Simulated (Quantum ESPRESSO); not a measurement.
# HgTe (Coloradoite) (F-43m) in Quantum ESPRESSO: further runs, part 2 of 2

Quantum ESPRESSO 7.5. The steps go on from the part before.

## Step 4: Single point, LDA, 31.89 Å³/atom

Contents of pw.in:

```
&CONTROL
  calculation = 'scf'
  prefix = 'pwscf'
  outdir = './tmp'
  pseudo_dir = './pseudo'
  tprnfor = .true.
  tstress = .true.
  disk_io = 'nowf'
/
&SYSTEM
  ibrav = 0
  nat = 2
  ntyp = 2
  ecutwfc = 80
  nbnd = 26
  occupations = 'smearing'
  smearing = 'fd'
  degauss = 0.00367493
/
&ELECTRONS
  conv_thr = 4d-10
  electron_maxstep = 120
  mixing_beta = 0.5
/
ATOMIC_SPECIES
Hg   200.5920 Hg.upf
Te   127.6000 Te.upf
CELL_PARAMETERS angstrom
   0.0000000000    3.1710554852    3.1710554852
   3.1710554852    0.0000000000    3.1710554852
   3.1710554852    3.1710554852    0.0000000000
ATOMIC_POSITIONS crystal
Hg     0.0000000000    0.0000000000    0.0000000000
Te     0.7500000000    0.7500000000    0.7500000000
K_POINTS automatic
7 7 7 0 0 0
```

On the command line:

```
OMP_NUM_THREADS=1 pw.x -in pw.in > pw.out
```

Hardware: 1 thread of Arm Neoverse V1, shared host.

The run converged. Its results:

```
Free energy            : -7384.0954 eV
Pressure               : 2.4 GPa
Band gap on the k mesh : none (metal or under the smearing width)
```

## Step 5: Single point, LDA, 32.55 Å³/atom

pw.in: that of step 4 with these lines changed.

```diff
@@ -28,5 +28,5 @@
 CELL_PARAMETERS angstrom
-   0.0000000000    3.1710554852    3.1710554852
-   3.1710554852    0.0000000000    3.1710554852
-   3.1710554852    3.1710554852    0.0000000000
+   0.0000000000    3.1929255244    3.1929255244
+   3.1929255244    0.0000000000    3.1929255244
+   3.1929255244    3.1929255244    0.0000000000
 ATOMIC_POSITIONS crystal
```

On the command line:

```
OMP_NUM_THREADS=1 pw.x -in pw.in > pw.out
```

Hardware: 1 thread of Arm Neoverse V1, shared host.

Results (log left out):

- Free energy: -7384.1104 eV
- Pressure: 1.2 GPa
- Band gap on the k mesh: none (metal or under the smearing width)

## Step 6: Single point, LDA, 33.22 Å³/atom

pw.in: that of step 5 with these lines changed.

```diff
@@ -28,5 +28,5 @@
 CELL_PARAMETERS angstrom
-   0.0000000000    3.1929255244    3.1929255244
-   3.1929255244    0.0000000000    3.1929255244
-   3.1929255244    3.1929255244    0.0000000000
+   0.0000000000    3.2145000000    3.2145000000
+   3.2145000000    0.0000000000    3.2145000000
+   3.2145000000    3.2145000000    0.0000000000
 ATOMIC_POSITIONS crystal
```

Potentials or basis: PseudoDojo 0.4.1 SR LDA standard.

On the command line:

```
OMP_NUM_THREADS=1 pw.x -in pw.in > pw.out
```

Results (log left out):

| Item | Value |
| --- | --- |
| Free energy | -7384.1163 eV |
| Pressure | 0.2 GPa |
| Band gap on the k mesh | none (metal or under the smearing width) |

## Step 7: Single point, LDA, 33.88 Å³/atom

pw.in: that of step 6 with these lines changed.

```diff
@@ -28,5 +28,5 @@
 CELL_PARAMETERS angstrom
-   0.0000000000    3.2145000000    3.2145000000
-   3.2145000000    0.0000000000    3.2145000000
-   3.2145000000    3.2145000000    0.0000000000
+   0.0000000000    3.2357886999    3.2357886999
+   3.2357886999    0.0000000000    3.2357886999
+   3.2357886999    3.2357886999    0.0000000000
 ATOMIC_POSITIONS crystal
```

On the command line:

```
OMP_NUM_THREADS=1 pw.x -in pw.in > pw.out
```

Hardware: 1 thread of Arm Neoverse V1, shared host.

The run converged. Its results:

```
Free energy            : -7384.1141 eV
Pressure               : -0.7 GPa
Band gap on the k mesh : none (metal or under the smearing width)
```

## Step 8: Single point, LDA, 34.54 Å³/atom

pw.in: that of step 7 with these lines changed.

```diff
@@ -28,5 +28,5 @@
 CELL_PARAMETERS angstrom
-   0.0000000000    3.2357886999    3.2357886999
-   3.2357886999    0.0000000000    3.2357886999
-   3.2357886999    3.2357886999    0.0000000000
+   0.0000000000    3.2568009036    3.2568009036
+   3.2568009036    0.0000000000    3.2568009036
+   3.2568009036    3.2568009036    0.0000000000
 ATOMIC_POSITIONS crystal
```

On the command line:

```
OMP_NUM_THREADS=1 pw.x -in pw.in > pw.out
```

Hardware: 1 thread of Arm Neoverse V1, shared host.

It converged, with:

```yaml
Free_energy: -7384.1048 eV
Pressure: -1.5 GPa
Band_gap_on_the_k_mesh: none (metal or under the smearing width)
```

## Step 9: Single point, LDA, 35.21 Å³/atom

pw.in: that of step 8 with these lines changed.

```diff
@@ -28,5 +28,5 @@
 CELL_PARAMETERS angstrom
-   0.0000000000    3.2568009036    3.2568009036
-   3.2568009036    0.0000000000    3.2568009036
-   3.2568009036    3.2568009036    0.0000000000
+   0.0000000000    3.2775454177    3.2775454177
+   3.2775454177    0.0000000000    3.2775454177
+   3.2775454177    3.2775454177    0.0000000000
 ATOMIC_POSITIONS crystal
```

Potentials or basis: PseudoDojo 0.4.1 SR LDA standard.

On the command line:

```
OMP_NUM_THREADS=1 pw.x -in pw.in > pw.out
```

Hardware: 1 thread of Arm Neoverse V1, shared host.

The run converged. Its results:

* Free energy: -7384.0892 eV
* Pressure: -2.3 GPa
* Band gap on the k mesh: none (metal or under the smearing width)

## Step 10: Equation of state, LDA

This step only gathers the single runs of the series.

What came out:

```yaml
Equilibrium_volume: 33.36 Å³/atom
Bulk_modulus: 48 GPa
Pressure_derivative_of_the_bulk_modulus: 5.1
```

Energy against volume, from the lowest point:
| volume (Å³/atom) | energy (meV/atom) |
| --- | --- |
| 31.223 | 23.07 |
| 31.887 | 10.43 |
| 32.551 | 2.94 |
| 33.215 | 0.00 |
| 33.880 | 1.10 |
| 34.544 | 5.75 |
| 35.208 | 13.57 |

## Step 11: Comparison with measurements

Step 10. A measured bulk modulus of HgTe is 43 GPa (a printed reference work, monograph); the calculated 48 GPa misses it by +10.5 %. The fit is for a static lattice scaled at fixed shape and fixed fractional positions.
